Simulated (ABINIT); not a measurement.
Runs of ABINIT 10.8.3 (patched build) on CuO (Tenorite). It takes space group C2/c (No. 15, monoclinic). Conventional cell: a = 4.684 Å, b = 3.423 Å, c = 5.129 Å, α = 90.00°, β = 99.54°, γ = 90.00°. Cu (site symmetry -1) has 4 O at 1.95 to 1.96 Å as nearest neighbours. O (site symmetry 2) is surrounded by 4 Cu at 1.95 to 1.96 Å. 

```tsv
task	level	potentials or basis	k mesh	cutoff (eV)	fine-grid cutoff	mesh quality	gap on the mesh (eV)	pressure (GPa)	largest force (eV/Å)
single point	PBE	PseudoDojo NC SR PBE v0.4.1 standard	8 × 8 × 4	1252	-	not flagged	none	5.5	0.29
single point	PBEsol	JTH PAW PBE v2.0	10 × 10 × 5	707	1306.15 eV	not flagged	none	-2.5	(b)
single point	LDA	JTH PAW LDA v2.0	6 × 6 × 3	626	1224.51 eV	coarse	none	-	0.46
single point	LDA	JTH PAW LDA v2.0	8 × 8 × 4	626	1224.51 eV	not flagged	none	-	0.47
single point	LDA	PseudoDojo NC SR LDA v0.4.1 standard	8 × 8 × 4	1034	-	not flagged	none	-	0.50
single point	PBEsol	JTH PAW PBE v2.0	4 × 4 × 2	626	1224.51 eV	coarse	none	-	(a)
single point	LDA	JTH PAW LDA v2.0	4 × 4 × 2	626	1224.51 eV	coarse	none	-	0.47
```

Alike in all rows: no spin polarisation; cell as given; smearing fermi-dirac 0.05 eV.

Problem. Fill in the values left out.

Solution. (a) 0.35; (b) 0.34.

Caveats: some runs use coarse meshes; the run has no spin polarisation; semilocal functionals often make such compounds metallic where correlation or magnetic order opens a gap, which also shifts bond lengths; the PAW data sets were made with another functional, which shifts forces and pressure a little (some runs).

A k mesh can miss the band edges.

A gap of «none» marks a metal or a gap under the smearing width.

Not every run made on this cell is shown here.

Wall-clock times with 4 atoms in the input: PBE single point, 1.8 min on 4 MPI ranks; LDA single point (4 runs), 26 s to 3 min each on one thread; PBEsol single point (2 runs), 44 s to 11 min each on one thread. They ran on various AMD EPYC, Arm Neoverse and Intel Xeon processors. Launch command of the longest: `abinit run.abi > log 2>&1`. This isn't a like-for-like benchmark. The hosts were shared with other jobs.
